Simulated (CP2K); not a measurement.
Runs of CP2K 2026.2 on TlCl. Symmetry: Pm-3m, No. 221, cubic system. Conventional cell: a = 3.834 Å, b = 3.834 Å, c = 3.834 Å, α = 90.00°, β = 90.00°, γ = 90.00°. Around Tl (site symmetry m-3m) lie 8 Cl at 3.32 Å. Around Cl (site symmetry m-3m) lie 8 Tl at 3.32 Å. 

| potentials or basis | ADDED_MOS | pressure (GPa) |
| --- | --- | --- |
| POTENTIAL_UZH Tl GTH-PBE-q13, Cl GTH-PBE-q7; TZVP-MOLOPT-PBE-GTH basis | [10] | 1.5 |
| GTH_POTENTIALS Tl GTH-PBE-q13, Cl GTH-PBE-q7; SZV-MOLOPT-SR-GTH basis | [3] | 3.1 |
| POTENTIAL_UZH Tl GTH-PBE-q13, Cl GTH-PBE-q7; ccGRB-D basis | [10] | (a) |
| GTH_POTENTIALS Tl GTH-PBE-q13, Cl GTH-PBE-q7; DZVP-MOLOPT-SR-GTH basis | [10] | 1.5 |
| POTENTIAL_UZH Tl GTH-PBE-q13, Cl GTH-PBE-q7; DZVP-MOLOPT-PBE-GTH basis | [10] | 1.5 |
| GTH_POTENTIALS Tl GTH-PBE-q13, Cl GTH-PBE-q7; TZVP-MOLOPT-SR-GTH, TZVP-MOLOPT-GTH basis | [10] | 1.4 |
| POTENTIAL_UZH Tl GTH-PBE-q13, Cl GTH-PBE-q7; TZV2P-MOLOPT-PBE-GTH basis | [10] | 1.4 |

Alike in all rows: task band structure; level PBE; no spin polarisation; cell as given; k mesh 7 × 7 × 7; smearing fermi-dirac 0.05 eV.

Estimate the missing entries.

(a) 2.0.

Caveats: the basis of atomic orbitals isn't converged, which shifts pressures, moduli and gaps; a minimal basis gives rough bond lengths, pressures and levels (some runs).

Run times: 7 timed runs behind this (PBE band structure; inputs of 2 atoms) took 6.1 to 43 s of wall time each (median 23 s), on one thread of Arm Neoverse V1. Launch command: `OMP_NUM_THREADS=1 cp2k.psmp -i tlcl_bands.inp -o tlcl_bands.out`. The hosts were shared, so the times are rough.
